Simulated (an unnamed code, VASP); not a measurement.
**Two plane-wave programs on TiSe**

File INCAR:

```
PREC = Accurate ; ENCUT = 520
EDIFF = 1E-7 ; ISMEAR = -1
SIGMA = 0.05 ; LREAL = F
LASPH = T ; NELM = 80
ALGO = Normal ; ISIF = 2
LWAVE = F ; LCHARG = F
GGA = PE ; NBANDS = 26
```

KPOINTS

```
Automatic mesh
0
Gamma
  7 7 5
```

File POSCAR:

```
TiSe
1.0
    4.1503134906      0.0000000000      0.0000000000
    0.0000000000      4.1503134906      0.0000000000
    0.0000000000      0.0000000000      5.9442578770
Se Ti
2 2
Direct
    0.0000000000      0.5000000000      0.7605560000
    0.5000000000      0.0000000000      0.2394440000
    0.0000000000      0.0000000000      0.0000000000
    0.5000000000      0.5000000000      0.0000000000
```

input.yaml

```yaml
crystal:
  lattice:
    - [4.1503134906, 0.0, 0.0]
    - [0.0, 4.1503134906, 0.0]
    - [0.0, 0.0, 5.944257877]
  atoms:
    - { symbol: Se, position: [0.0, 0.5, 0.760556] }
    - { symbol: Se, position: [0.5, 0.0, 0.239444] }
    - { symbol: Ti, position: [0.0, 0.0, 0.0] }
    - { symbol: Ti, position: [0.5, 0.5, 0.0] }
hamiltonian:
  xc: pbe
  pseudopotentials: { kind: paw }
kpoints:
  mp_grid: { grid: [7, 7, 5] }
scf:
  occupations: { method: fermi_dirac, width: 0.05 }
output:
  forces: true
  stress: true
  eigenvalues: true
```

Change from the starting cell: volume scaled by 0.98.

Alike in both runs: task single point; functional PBE; k mesh 7 × 7 × 5; occupations fermi-dirac, width 0.05 eV; no spin polarisation.

|  | VASP | unnamed code |
| --- | --- | --- |
| version | VASP 6.6.1 | unnamed code |
| potentials or method | VASP PAW PBE potentials, release 64 (Se, Ti_sv) | unnamed-code PAW |
| plane-wave cutoff (eV) | 520 | 420 |
| valence electrons in the cell | 36 | 56 |

The unnamed code gave:

```
gap on the k mesh at the Fermi level (eV)       : none
pressure (GPa)                                  : 1.3
largest component of the traceless stress (GPa) : 0.16
rms of the force components (eV/Å)              : 0.095
```

**Question.** Which values does VASP return?

**Answer.** gap on the k mesh at the Fermi level (eV): none; pressure (GPa): 1.4; largest component of the traceless stress (GPa): 0.17; rms of the force components (eV/Å): 0.104.

Atom by atom the forces differ by 0.009 eV/Å (rms over components). A gap of «none» marks a metal or a gap that the smearing closes. With one functional, cell and mesh, what is left measures potentials, basis and numerics. The two sets of potentials don't hold the same shells in valence.

Caveats: this functional lacks dispersion, which binds the layers, so the pressure and a relaxed spacing across them are unreliable.

Time and hardware:

- unnamed code: 5.5 s of wall time on 2 threads of an Intel Xeon at 2.5 GHz (Skylake/Cascade Lake), started by `dft run input.yaml --threads 2 --pin off --max-ram 5120MiB --backend cpu --events-out ev --progress --plain --runs-dir out`.

Each time is that of a single run on a host shared with other jobs, which can slow it. A run may also have computed things that aren't shown. The unnamed code was a development build. These times show the scale of the cost.
